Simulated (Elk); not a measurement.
## Deep levels in GdSn$_{3}$

```
CELL_PARAMETERS angstrom
4.67000 0.00000 0.00000
0.00000 4.67000 0.00000
0.00000 0.00000 4.67000
ATOMIC_POSITIONS crystal
Gd 0.00000 0.00000 0.00000
Sn 0.00000 0.50000 0.50000
Sn 0.50000 0.00000 0.50000
Sn 0.50000 0.50000 0.00000
```

Atoms are numbered in the order listed.

The cell comes from COD entry 1523859, which wasn't checked; take it as a given geometry.

Where the f shell is localised, expect the real compound to differ from this run without U.

Runs of this kind can end on a higher state of the open shell or of the magnetic order, so this needn't be the ground state of the method.

Computed with DFT, PBE, all-electron APW+lo, Dirac cores, scalar-relativistic bands in Elk 11.2.3 with local patches.

The runs use a Γ-centred 7×7×7 k mesh, Fermi–Dirac smearing of 0.0544 eV, R·Kmax = 8 on the mean sphere radius, lmax = 10, spin-polarised from start moments Gd1 up, ending with a cell moment of 6.72 μB; no run of a second program bears this one out, and levels, gaps and moments can depend on Elk's basis and start.

Levels are Kohn–Sham eigenvalues in eV below the Fermi level. Cores are solved by the Dirac equation on point nuclei, without Breit or QED terms; the bands are scalar-relativistic. These are initial-state values: measured binding energies are usually larger (except deep s levels of the heaviest atoms), while splittings and shifts carry over better.

Gd1 (sphere radius 2.80 bohr, 62.08 e inside): 1s 50045.8, 2s 8253.3, 2p1/2 7835.9, 2p3/2 7140.0, 3s 1824.11, 3p1/2 1643.40, 3p3/2 1500.62, 3d3/2 1188.87, 3d5/2 1157.76, 4s 361.76, 4p1/2 291.42, 4p3/2 259.67, 4d3/2 143.88, 4d5/2 138.14

(1) List the core levels of Sn2.

(2) What are the spin–orbit splittings of the core shells of Gd1?

## Answers

(1) 1s 28991.4, 2s 4371.8, 2p1/2 4083.3, 2p3/2 3852.6, 3s 840.15, 3p1/2 722.96, 3p3/2 680.84, 3d3/2 473.81, 3d5/2 465.11, 4s 129.39.

(2) 2p 695.9 eV, 3p 142.8 eV, 3d 31.1 eV, 4p 31.8 eV, 4d 5.7 eV.

The Elk run behind this (4 atoms in its input) took 12 min (wall time) on one thread (processor not recorded).
